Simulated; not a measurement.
**GeS$_{2}$ (I-42d)**

These are results of DFT r2SCAN, scalar-relativistic, plane waves, PAW, not measurements.

Plane waves to 500 eV, a k mesh through Γ of 6×6×6 on the computed 6-atom cell and Gaussian smearing (0.02 eV); no spin polarisation.

The structure is relaxed at this level of theory with its symmetry kept. This form isn't the usual stable structure of the compound.

```cif
data_structure
_symmetry_space_group_name_H-M 'P 1'
_symmetry_Int_Tables_number 1
_cell_length_a 6.0367
_cell_length_b 6.0367
_cell_length_c 6.0367
_cell_angle_alpha 123.892
_cell_angle_beta 123.892
_cell_angle_gamma 83.382
_cell_volume 145.34
loop_
_atom_site_label
_atom_site_type_symbol
_atom_site_fract_x
_atom_site_fract_y
_atom_site_fract_z
_atom_site_occupancy
Ge1 Ge 0.00000 0.00000 0.00000 1
Ge2 Ge 0.75000 0.25000 0.50000 1
S1 S 0.37500 0.35314 0.47814 1
S2 S 0.64686 0.12500 0.02186 1
S3 S 0.87500 0.89686 0.52186 1
S4 S 0.10314 0.62500 0.97814 1
```

| Property | Result |
| --- | --- |
| Space group | I-42d (No. 122) |
| Volume per atom | 24.22 Å³ |
| Formation energy from the elements' standard states (uncorrected) | -0.395 eV/atom |
| Generalised Kohn–Sham band gap | 2.97 eV, indirect from Γ to (0.458, 0.458, -0.458) (the valley at (0.435, 0.565, -0.435) lies within 0.03 eV, so the order isn't resolved) |
| Löwdin character of the top 1 eV of the valence band | S 3p 95 % |
| Löwdin character of the lowest 1 eV of the conduction band | S 3p 50 %, Ge 4s 31 %, Ge 4p 8 %, unprojected 7 % |
| Electron masses at the edge by Cartesian direction of the standard setting (m_e; degenerate bands sorted by energy; no spin-orbit coupling) | x: 1.1; y: 1.1; z: 0.60 |
| Hole masses at the edge by Cartesian direction of the standard setting (m_e; degenerate bands sorted by energy; no spin-orbit coupling) | x: 1.0; y: 1.0; z: 0.37 |
| Bulk modulus | 22.0 GPa |
| Its pressure derivative | 4.6 |
| Bader charges (e) | Ge (2 in the cell) 1.42, S (4 in the cell) -0.71 |

Cost: 8 runs of about 14 core-minutes in all, on Intel Xeon Platinum 8488C (Sapphire Rapids) (shared hosts).